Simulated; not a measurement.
WSBr4: gradients before and after relaxing the atoms

Start: a COD entry.

Space group P2_1/c (No. 14); a = 9.6420, b = 6.0240, c = 12.7760 Å, β = 109.17°.

| site | Wyckoff | site symmetry | x | y | z |
| --- | --- | --- | --- | --- | --- |
| W | 4e | 1 | 0.7654 | 0.0504 | 0.9540 |
| S | 4e | 1 | 0.6099 | 0.2603 | 0.9817 |
| Br9 | 4e | 1 | 0.6077 | 0.7835 | 0.8285 |
| Br13 | 4e | 1 | 0.9959 | 0.2410 | 0.0786 |
| Br17 | 4e | 1 | 0.8057 | 0.2349 | 0.7959 |
| Br21 | 4e | 1 | 0.7927 | 0.7887 | 0.1068 |

One atom of each set is listed.

The numbers come from a DFT calculation (PBE, plane waves and PAW, scalar-relativistic, 420 eV cutoff, Γ-centred 3×5×3 k-points, Fermi–Dirac smearing 0.02 eV).

The largest force at the start is 0.88 eV/Å. Relaxing the ions at fixed cell moves them by 0.132 Å at most (atom 8, S) and 0.063 Å rms. End positions:

W (0.7633, 0.0593, 0.9558)
S (0.6110, 0.2821, 0.9828)
Br9 (0.6056, 0.7857, 0.8285)
Br13 (0.9930, 0.2446, 0.0776)
Br17 (0.8066, 0.2351, 0.7962)
Br21 (0.7912, 0.7891, 0.1068)

```
site  moved (Å)                  first shell before                   first shell after  V_zz before (10²¹ V/m²)  η before
   W      0.064  1 S at 2.08 Å, 4 Br at 2.42–2.54 Å  1 S at 2.10 Å, 4 Br at 2.45–2.51 Å                    -6.16      0.80
   S      0.132                       1 W at 2.08 Å                       1 W at 2.10 Å                    -8.01      0.33
 Br9      0.024                       1 W at 2.42 Å                       1 W at 2.46 Å                     28.1      0.20
Br13      0.034      2 W at 2.54–3.03 Å, angle 102°   1 W at 2.51 Å; also 1 W at 3.12 Å                     26.5      0.65
Br17      0.009                       1 W at 2.45 Å                       1 W at 2.45 Å                     26.3      0.39
Br21      0.015                       1 W at 2.46 Å                       1 W at 2.47 Å                     27.4      0.36
```

Task: How do the gradients change?

Result: 

| site | V_zz after | η after | change of V_zz |
| --- | --- | --- | --- |
| W | 7.31 | 0.64 | – |
| S | -7.02 | 0.33 | +0.99 |
| Br9 | 28.8 | 0.13 | +0.75 |
| Br13 | 26.6 | 0.47 | +0.10 |
| Br17 | 27.5 | 0.33 | +1.15 |
| Br21 | 27.6 | 0.28 | +0.20 |

The largest change of V_zz along a kept axis is on Br17, from 26.3 to 27.5. The whole tensor moves most on W, by 3.35 along its most changed direction. In per cent, |V_zz| changes by -12 on S, 0 to +4 on Br (all sites that start above 0.5, bar those whose gradient vanishes or changes sign or whose main axis turns by over 40°). Where |V_zz| stays above 0.1 and the axes keep their order, η moves most on Br13, from 0.65 to 0.47. On W the largest principal value lies along another axis in the second run, so the two V_zz can't be compared directly.

Without spin–orbit coupling the gradients at and beside W can be off by some per cent, at some sites by more.

Timing: of two timed runs behind this (inputs of 24 atoms), the shorter took 64 s of wall time and the longer 4.3 min, on one thread of Intel Xeon 6975P-C (Granite Rapids). Launch command: `dft run input.yaml --threads 1 --pin off --max-ram 3072MiB --backend cpu --events-out ev --progress --plain --runs-dir out`. The hosts were shared, so the times are rough. The program was a development build.
